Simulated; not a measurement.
# Zone-centre phonons of YTl: input and output

These are results of an electronic-structure code, DFT PBEsol, scalar-relativistic, plane waves, PAW, not measurements.

Launched with:
```bash
dft run input.yaml --threads 1 --pin off --max-ram 3072MiB --backend cpu --events-out ev --progress --plain --runs-dir out
```

Input (bare energies are in eV):
```yaml
crystal:
  lattice:
    - [3.7403367379, 0.0, 0.0]
    - [0.0, 3.7403367379, 0.0]
    - [0.0, 0.0, 3.7403367379]
  atoms:
    - { symbol: "Y", position: [0.5, 0.5, 0.5] }
    - { symbol: Tl, position: [0.0, 0.0, 0.0] }
basis:
  ecutwfc: 420
kpoints:
  mp_grid: { grid: [12, 12, 12] }
hamiltonian:
  xc: pbesol
scf:
  occupations: { method: fermi_dirac, width: 0.15 }
output:
  eigenvalues: true
phonons:
  method: dfpt
  eigenvectors: true
```

Results section of the output:
```
--- Phonons (Γ-DFPT): 2 representative perturbations + reference, on 196 of 1728 k-points (Σ response iterations 5) ---
  k mesh reduced under 8 symmetry operations, with k and −k counted as one. Each operation leaves every solved perturbation unchanged. A smaller set is not used because it would not reduce the number of displacements ...
  ASR residual: 4.603e-4 → 0.000e0 eV/Å²; symmetrization residual: 1.739e-5 eV/Å²
  ASR residual per site (eV/Å²): 4.60e-4 1.90e-5
  Γ frequencies (cm⁻¹): 0.00 0.00 0.00 104.83 104.83 104.83
  non-analytic LO–TO correction: not included (Born effective charges unavailable; polar crystals: no LO–TO splitting at Γ)
```

It took 35 s on 1 thread of Arm Neoverse V2, with other jobs on the host, peak memory 0.76 GiB.

In a metal, frequencies and elastic constants depend on the k mesh and the smearing, soft modes and shear constants most. Spin–orbit coupling is left out, which can shift energies with elements as heavy as these.